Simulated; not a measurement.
## AlAgS2: energy along a strain

AlAgS2, P3m1, a = 3.500 Å, c = 6.840 Å (as given, not relaxed at this level: 3.4 GPa, forces to 1.05 eV/Å). The structure is a COD entry; whether it is the stable form wasn't checked. The program: PBE, PAW, 420 eV, Γ-centred 9×9×4 mesh on 4 atoms, Gaussian smearing 0.05 eV; no spin polarisation. Cell vectors (Å): 3.500 0.000 0.000; -1.750 3.031 0.000; 0.000 0.000 6.840. The cell is strained by x per cent times the pattern (0 0 1 0 0 0) in the order xx yy zz yz xz xy (engineering shears), with fractional coordinates held. y is the free energy over the start, V0 = 18.141 Å³/atom. Points with a strain past 8.5 % were computed too (3) and aren't used here.

| x (%) | y (meV/atom) |
| --- | --- |
| -7.50 | 104.75 |
| -5.00 | ? |
| -2.50 | 17.37 |
| 0.00 | 0.00 |
| 2.50 | -3.02 |
| 5.00 | 6.40 |
| 7.50 | 26.61 |

Q: Fit y = c1 x + c2 x² + c3 x³ to the other rows, get the stiffness along the pattern, and predict the missing energy.

A: Least squares on the rows shown. y = −3.9766 x + 1.1668 x² − 0.021958 x³. The clamped-ion stiffness p·C·p = 2 × 11.67 eV × 160.2 / 18.141 Å³ = 206 GPa, which is C33 in these axes (second derivative at the start, which stands under stress). At x = -5.00 the fit asked for gives 51.80 meV/atom. The run gave 51.38 meV/atom, so the fit is 0.42 meV/atom too high, 0.39 % of the span of the series, against an rms of 0.12 meV/atom on the fitted rows. With a term in x⁴ added, a fit to the same known rows predicts 51.41 meV/atom, so most of the miss is curvature that the known rows already hold.

Cost: 10 of the runs behind this (PBE single point; inputs of 4 atoms) took 2.5 to 3.3 s of wall time each (median 2.7 s), on one thread (processor not recorded). Launch command: `dft run input.yaml --threads 1 --pin off --max-ram 1228MiB --backend cpu --events-out ev --progress --plain --runs-dir out`. The program was a development build.
